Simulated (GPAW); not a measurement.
Runs of GPAW 26.7.0 on VSe2. Symmetry: P-3m1, No. 164, trigonal system. The conventional cell has a = 3.355 Å, b = 3.355 Å, c = 6.134 Å, α = 90.00°, β = 90.00°, γ = 120.00°. Se (site symmetry 3m) is surrounded by 3 V at 2.47 Å. Around V (site symmetry -3m) lie 6 Se at 2.47 Å. 

| task | level | potentials or basis | spin | cell | optimizer | fmax | max steps | band path | band points | gap on the mesh (eV) | pressure (GPa) | moment (μB) | relaxed volume (Å³/atom) | largest force (eV/Å) |
| --- | --- | --- | --- | --- | --- | --- | --- | --- | --- | --- | --- | --- | --- | --- |
| relaxation of cell and atoms | LDA | the program's PAW data sets (release 1.2.1) made for this functional, pw | collinear, ferromagnetic start | relaxed | BFGS | 0.02 eV/Å | 60 | - | - | none | 0.0 | 0.00 | 18.19 | - |
| band structure | PBEint | PAW data sets generated in the run's folder for this functional, pw | collinear, ferromagnetic start, SOC | as given | - | - | - | GMKGALHA,LM,KH | 60 | - | 0.0 | 0.54 | - | 0.31 |
| relaxation of cell and atoms | PBEsol+D3 | PAW data sets generated in the run's folder for this functional, pw | collinear, ferromagnetic start | relaxed | FIRE | 0.05 eV/Å | 40 | - | - | none | -0.4 | 0.38 | 18.51 | 0.04 |
| relaxation of cell and atoms | RPBE | the program's PAW data sets (release 1.2.1) made for this functional, pw | collinear, ferromagnetic start | relaxed | BFGS | 0.01 eV/Å | 60 | - | - | none | 0.0 | (a) | (b) | - |

Alike in all rows: k mesh 6 × 6 × 3; cutoff (eV) 600; smearing fermi-dirac 0.05 eV; the mesh is coarse, so values aren't converged.

Fill in the values left out.

(a) 0.85; (b) 27.96.

Caveats: all runs use coarse meshes; each step starts from the last one's moments, so a moment once lost doesn't come back (some runs); the real-space grid changes only in steps as the cell moves (some runs); spin-orbit coupling was added after a scalar SCF, so levels and gaps hold it while energy, forces, pressure and moments don't (some runs); this program's spin-orbit splittings come out too wide for heavy elements (some runs); the volume moved by over 15 % at a fixed basis, so the end points are rough (some runs); this functional lacks dispersion, which binds the layers, so the pressure and a relaxed spacing across them are unreliable, and here the layers came unbound (some runs); the volume moved by +40 % from the deposited cell, more than functionals usually miss (some runs).

A k mesh can miss the band edges, and rows without SOC leave out spin-orbit coupling on Se.

A gap of «none» marks a metal or a gap under the smearing width.

Wall-clock times with 3 atoms in the input: PBEint band structure, 1.9 min; LDA cell relaxation, 6 min; PBEsol+D3 cell relaxation, 11 min; RPBE cell relaxation, 14 min. They ran on one thread of Arm Neoverse V1 or Arm Neoverse V2. This isn't a like-for-like benchmark. The hosts were shared with other jobs.
